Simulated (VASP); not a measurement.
Crystal: ZnCdSe2.

```xyz
4
Lattice="4.1505 0.0000 0.0000 0.0000 4.1505 0.0000 0.0000 0.0000 5.9620" Properties=species:S:1:pos:R:3 pbc="T T T"
Cd    0.0000    0.0000    0.0000
Se    2.0752    0.0000    1.6331
Se    0.0000    2.0752    4.3289
Zn    2.0752    2.0752    2.9810
```

The cell comes from a database or a generator and needn't be the stable form of this composition.

Base run:

| Quantity | Value |
| --- | --- |
| Program | VASP 6.6.1 |
| Functional | HSE(alpha, omega) |
| Potentials or basis | VASP PAW PBE potentials, release 64 (Cd, Se, Zn) |
| Cutoff | 520 eV |
| k mesh | 4 × 4 × 3 |
| Occupations | fermi-dirac, width 0.05 eV |
| Spin | no spin polarisation |

Its results: band gap on the k mesh 1.18 eV, direct; pressure 1.5 GPa; largest force 0.037 eV/Å.

Problem. After a change of settings the same cell gave: band gap on the k mesh 2.04 eV, direct; pressure 0.5 GPa; largest force 0.088 eV/Å. Which change was it?
A. share of exact exchange from 0.1 to 0.15
B. share of exact exchange from 0.1 to 0.2
C. share of exact exchange from 0.1 to 0.25
D. share of exact exchange from 0.1 to 0.3

Solution. D.

Caveats: the PAW data sets were made with another functional, which shifts forces and pressure a little.

Run times: 8 timed runs behind this (HSE(alpha single point; inputs of 4 atoms) took 7.7 to 12 min of wall time each (median 11 min), on one MPI rank of Intel Xeon 6975P-C (Granite Rapids). Launch command: `mpirun -np 1 vasp_std > vasp.out`. The hosts were shared, so the times are rough.
